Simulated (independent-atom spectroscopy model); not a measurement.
Simulated survey. Each area is atoms × Dirac-Hartree-Slater cross section × dipole angular factor (unpolarised light) × TPP-2M mean free path, with flat transmission and tabulated elemental binding energies, so there are no chemical shifts. The TPP-2M gap parameter is set to 0, which shortens the paths if the solid is an insulator. At this photon energy non-dipole terms are ignored and TPP-2M is extrapolated. Listed are full shells bound by more than 14 eV, with kinetic energy above 150 eV and area above 1 % of the strongest (a doublet is listed only if both partners pass the cuts on binding and kinetic energy, and then whole if its stronger partner passes 1 %); Auger lines and the 2s levels of N, O and F are left out, and shallow levels are bands in real solids. Conditions: photon energy 9251.7 eV, 45° between source and analyser; density 3.44 g/cm³.

Question: Which composition gives this spectrum?

```
binding energy (eV)  relative intensity
               77.5                 1.7
               79.8                 1.3
              120.8                 1.1
              124.9                0.62
              161.3                 6.1
              172.4                 3.6
              180.1                 1.8
              200.0                 1.5
              202.0                0.77
              232.3                 4.5
              270.0                 7.6
              726.6                 9.2
              740.5                 6.7
             1003.0                28.0
             1071.0                16.4
             1211.0                18.0
             1217.0                 7.4
             1248.1                 4.1
             1414.6                10.3
             2822.0                83.6
             5012.0               100.0
             5359.0                55.8
             5714.0                42.1
```

In this model the signal per atom, relative to the largest, is 1.00 for the peak at 5012.0, 0.207 for the peak at 1414.6, 0.279 for the peak at 2822.0.

A. Cs₂GeCl₃
B. Cs₂GeCl₆
C. CsGeCl₃
D. Cs₂Ge₃Cl₆

Answer: B. Assignments: 77.5 Cs 4d5/2, 79.8 Cs 4d3/2, 120.8 Ge 3p3/2, 124.9 Ge 3p1/2, 161.3 Cs 4p3/2, 172.4 Cs 4p1/2, 180.1 Ge 3s, 200.0 Cl 2p3/2, 202.0 Cl 2p1/2, 232.3 Cs 4s, 270.0 Cl 2s, 726.6 Cs 3d5/2, 740.5 Cs 3d3/2, 1003.0 Cs 3p3/2, 1071.0 Cs 3p1/2, 1211.0 Cs 3s, 1217.0 Ge 2p3/2, 1248.1 Ge 2p1/2, 1414.6 Ge 2s, 2822.0 Cl 1s, 5012.0 Cs 2p3/2, 5359.0 Cs 2p1/2, 5714.0 Cs 2s. Intensity over signal per atom gives Cs 100.0/1.00 ≈ 100, Ge 10.3/0.207 ≈ 50, Cl 83.6/0.279 ≈ 300, in the ratio 2 : 1 : 6.
